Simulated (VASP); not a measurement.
# Settings for CaO: layer in an electric field

CaO, sheet, 4 atoms in the cell. PBEsol; PAW potentials Ca_sv, O (PBE set). VASP 6.6.1.

Wanted: polarisability along the normal within 2 %.

Starting cell: layer relaxed first with the same functional; Layers: 1.

POSCAR of the starting run:
```
CaO
1.0
    3.2946230356      0.0000000000      0.0000000000
    3.2946230356      3.2946230356      0.0000000000
    0.0000000000      0.0000000000     16.3648962164
Ca O
2 2
Direct
    0.0000000000      0.0000000000      0.5722551547
    0.0000000000      0.5000000000      0.4277448453
    0.0000000000      0.0000000000      0.4302025159
    0.0000000000      0.5000000000      0.5697974838
```

The series start from field step (eV/A): 0.05; vacuum (Å): 14; Cutoff ENCUT (eV): 525; k spacing (1/Å): 0.25; PREC: Accurate; ALGO: Normal. Each series keeps the choices made before it, and each single choice may use up half of a tolerance. Times cover all steps of a run.

## Field step (eV/A)

| Field step (eV/A) | Polarisability along the normal (Å³ per cell) |
|---|---|
| 0.3 | 3.865 |
| 0.2 | 3.86 |
| 0.1 | 3.857 |
| 0.05 (reference) | 3.843 |

Chosen: 0.3, the loosest value from which every tighter one stays within half of the tolerance.

## Vacuum (Å)

| Vacuum (Å) | Polarisability along the normal (Å³ per cell) |
|---|---|
| 8 | 3.783 |
| 11 | 3.858 |
| 14 | 3.865 |
| 24 (reference) | 3.866 |

Chosen: 11.

## Cutoff ENCUT (eV)

| Cutoff ENCUT (eV) | Polarisability along the normal (Å³ per cell) |
|---|---|
| 400 | 3.855 |
| 460 | 3.857 |
| 525 | 3.858 |
| 725 (reference) | 3.857 |

Chosen: 400.

## k spacing (1/Å)

| k spacing (1/Å) | Polarisability along the normal (Å³ per cell) |
|---|---|
| 0.7 | 3.857 |
| 0.45 | 3.854 |
| 0.25 | 3.855 |
| 0.16 (reference) | 3.855 |

Chosen: 0.7.

## PREC

| PREC | Polarisability along the normal (Å³ per cell) | Time (s) |
|---|---|---|
| Accurate | 3.857 | 47 |
| Normal | 3.858 | 25 |

Chosen: Normal, the fastest of those that stay within half of the tolerance.

## ALGO

| ALGO | Polarisability along the normal (Å³ per cell) | Time (s) |
|---|---|---|
| Normal | 3.858 | 25 |
| Fast | 3.861 | 45 |
| All | 3.861 | 65 |

Chosen: Normal; no other choice that stays within half of the tolerance saves 30 % of the time.

## All choices together

| Input | Polarisability along the normal (Å³ per cell) |
|---|---|
| chosen settings | 3.858 |
| reference settings throughout | 3.858 |

The tolerance is met.

## The input

INCAR.step1:
```
PREC     = Normal         # precision mode
ENCUT    = 400            # plane-wave cutoff, eV
EDIFF    = 1E-7           # SCF threshold, eV
ISMEAR   = 0              # smearing method
SIGMA    = 0.02           # smearing width, eV
LREAL    = False          # projectors in reciprocal space
LASPH    = True           # aspherical terms in the spheres
ALGO     = Normal         # electronic algorithm
NELM     = 150            # most SCF steps
LWAVE    = False          # write WAVECAR
LCHARG   = False          # write CHGCAR
GGA      = PS             # functional
KPAR     = 4            
LDIPOL   = True         
IDIPOL   = 3            
DIPOL    = 0.5 0.5 0.5  
AMIN     = 0.01         
EFIELD   = -0.3          
```

INCAR.step2, as INCAR.step1 but for:
```
- EFIELD = -0.3
```

INCAR.step3 changes the same tag again: EFIELD = 0.3.

KPOINTS:
```
Automatic mesh
0
Gamma
  4 3 1
  0 0 0
```

POSCAR:
```
CaO
1.0
    3.2946230356      0.0000000000      0.0000000000
    3.2946230356      3.2946230356      0.0000000000
    0.0000000000      0.0000000000     13.3648962164
Ca O
2 2
Direct
    0.0000000000      0.0000000000      0.5884741706
    0.0000000000      0.5000000000      0.4115258294
    0.0000000000      0.0000000000      0.4145351700
    0.0000000000      0.5000000000      0.5854648297
```

Commands (each step's output is kept before the next begins):
```
cat potpaw_PBE.64/Ca_sv/POTCAR potpaw_PBE.64/O/POTCAR > POTCAR
cp INCAR.step1 INCAR
mpirun -np 4 vasp_std > vasp.out
rm WAVECAR CHG
cp INCAR.step2 INCAR
mpirun -np 4 vasp_std > vasp.out
rm WAVECAR CHG
cp INCAR.step3 INCAR
mpirun -np 4 vasp_std > vasp.out
```

Limits: The ions are held, so this is the electronic part of the response.

The chosen input took VASP 6.6.1 25 s on 4 cores (Intel Xeon Platinum 8259CL @ 2.50GHz (Skylake/Cascade Lake)), a shared host.

## An input that fails: field of 1 eV/A with 60 electronic steps

It runs to its end, but against the unchanged starting input it is off by 4.7 % in the polarisability along the normal.

Field step (eV/Å): 0.05 becomes 1.

Changes against the starting input:
```
(step 1)
- NELM = 150
- EFIELD = -0.05
+ NELM = 60
+ EFIELD = -1.0
(step 2)
- NELM = 150
+ NELM = 60
(step 3)
- NELM = 150
- EFIELD = 0.05
+ NELM = 60
+ EFIELD = 1.0
```
